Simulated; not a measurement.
The system is SiO2 (Cristobalite).

```xyz
12
Lattice="4.9820 0.0000 0.0000 0.0000 4.9820 0.0000 0.0000 0.0000 6.9630" Properties=species:S:1:pos:R:3 pbc="T T T"
Si    3.9805    1.0015    5.2222
Si    3.4925    3.4925    3.4815
Si    1.0015    3.9805    1.7408
Si    1.4895    1.4895    0.0000
O     0.5155    1.1951    5.7227
O     1.2959    3.0065    0.5004
O     4.4665    3.7869    2.2412
O     3.6861    1.9755    3.9819
O     3.0065    1.2959    6.4626
O     3.7869    4.4665    4.7218
O     1.9755    3.6861    2.9811
O     1.1951    0.5155    1.2403
```

* Program: an electronic-structure code
* Task: relaxation of cell and atoms
* Functional: BLYP
* Potentials or basis: built-in PAW
* Cutoff: 420 eV (not typed: the program's choice for these potentials)
* k mesh: 5 × 5 × 3
* Occupations: fermi-dirac, width 0.05 eV
* Spin: no spin polarisation

At the start: volume 14.40 Å³/atom.

Task: How do energy, volume and symmetry change on relaxing?

Result: It ends after 12 steps and the volume is 16.02 Å³/atom (+11.3 %); space group P4_12_12 (No. 92, to 0.05 Å).

Step by step:
```tsv
step	energy change (eV)	largest force (eV/Å)	volume (Å³)
1	0.0000	0.4067	172.82
2	-0.1123	0.1817	177.28
3	-0.1419	0.0576	182.43
4	-0.1403	0.0260	184.37
5	-0.1374	0.0061	185.34
6	-0.2097	0.0063	185.34
7	-0.2035	0.0133	189.69
8	-0.1989	0.0072	190.97
9	-0.1968	0.0010	191.50
10	-0.2232	0.0011	191.50
11	-0.2206	0.0012	192.29
12	-0.2244	0.0012	192.29
```

Final structure:
```xyz
12
Lattice="5.1560 0.0000 0.0000 0.0000 5.1560 0.0000 0.0000 0.0000 7.2331" Properties=species:S:1:pos:R:3 pbc="T T T"
Si    4.0517    1.1043    5.4248
Si    3.6823    3.6823    3.6165
Si    1.1043    4.0517    1.8083
Si    1.4737    1.4737    0.0000
O     0.3941    1.2582    6.0370
O     1.3198    2.9721    0.6122
O     4.7620    3.8978    2.4204
O     3.8362    2.1839    4.2287
O     2.9721    1.3198    6.6209
O     3.8978    4.7620    4.8126
O     2.1839    3.8362    3.0044
O     1.2582    0.3941    1.1961
```

Caveat: the plane-wave basis is chosen anew once the cell has moved, so the energies of steps on either side of that aren't comparable; the pressure holds a Pulay correction of +0.6 GPa for the finite cutoff; the PAW data sets come from PBE, with cores solved anew for the run's functional, which leaves a small shift of forces and pressure.

Cost: the BLYP cell relaxation behind this (12 atoms in its input) took 39 s on 4 threads of Arm Neoverse V1, with a peak memory of 0.51 GiB. Launch command: `dft run input.yaml --threads 4 --pin off --max-ram 11264MiB --backend cpu --events-out ev --progress --plain --runs-dir out`. The host was shared with other jobs. The program was a development build.
